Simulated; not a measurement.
## NbRh: the effect of functional

NbRh:

```xyz
2
Lattice="2.8036 0.0000 0.0000 0.0000 2.8036 0.0000 0.0000 0.0000 3.7575" Properties=species:S:1:pos:R:3 pbc="T T T"
Rh    1.4018    1.4018    1.8788
Nb    0.0000    0.0000    0.0000
```

The cell isn't the ideal one: volume scaled by 0.96.

Alike in all runs:

```yaml
Program: an electronic-structure code
Task: single point
Potentials_or_basis: built-in PAW
k_mesh: 9 × 9 × 7
Occupations: fermi-dirac, width 0.05 eV
Spin: no spin polarisation
```

```tsv
functional	cutoff	pressure (GPa)
LDA	420 eV (not typed: the program's choice for these potentials)	?
PBEsol	420 eV (not typed: the program's choice for these potentials)	9.6
r2SCAN	500 eV (not typed: the program's choice for these potentials)	14.8
```

**Question.** What does the run with functional LDA give?

**Answer.** Pressure 4.3 GPa.

Caveats: the PAW data sets come from PBE, with cores solved anew for the run's functional, which leaves a small shift of forces and pressure.

Runs at the PBE level aren't shown here.

Wall times with 2 atoms in the input: PBEsol single point, 1.4 s; LDA single point, 1.4 s; r2SCAN single point, 3.4 s. They ran on 2 threads of AMD EPYC (Zen 3). Each time covers all that its run computed. The hosts were shared, and the program was a development build.
